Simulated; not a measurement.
Crystal: PdPt.

```xyz
2
Lattice="1.3834 0.7987 4.5604 -1.3834 0.7987 4.5604 0.0000 -1.5974 4.5604" Properties=species:S:1:pos:R:3 pbc="T T T"
Pt    0.0000    0.0000    6.8406
Pd    0.0000    0.0000    0.0000
```

The cell comes from a database or a generator and needn't be the stable form of this composition.

Base run:

* Program: an electronic-structure code
* Functional: PBEsol
* Potentials or basis: all-electron LAPW, scalar-relativistic
* Cutoff: 272 eV
* Density cutoff: 1087 eV
* Basis error allowed: 0.001 eV/atom
* k mesh: 11 × 11 × 11
* Occupations: fermi-dirac, width 0.05 eV
* Spin: no spin polarisation

Its results: pressure -5.8 GPa.

Task: After a change of settings the same cell gave: pressure -0.8 GPa. Which change was it?
A. k mesh from 11 × 11 × 11 to 8 × 8 × 8
B. functional from PBEsol to r2SCAN
C. functional from PBEsol to LDA

Result: B.

Not every run made on this cell is shown here.

Run times: 4 timed runs behind this (inputs of 2 atoms) took 76 to 93 s of wall time each, on one thread of Arm Neoverse V2 or Intel Xeon at 2.5 GHz (Skylake/Cascade Lake). The hosts were shared with other jobs. The program was a development build.
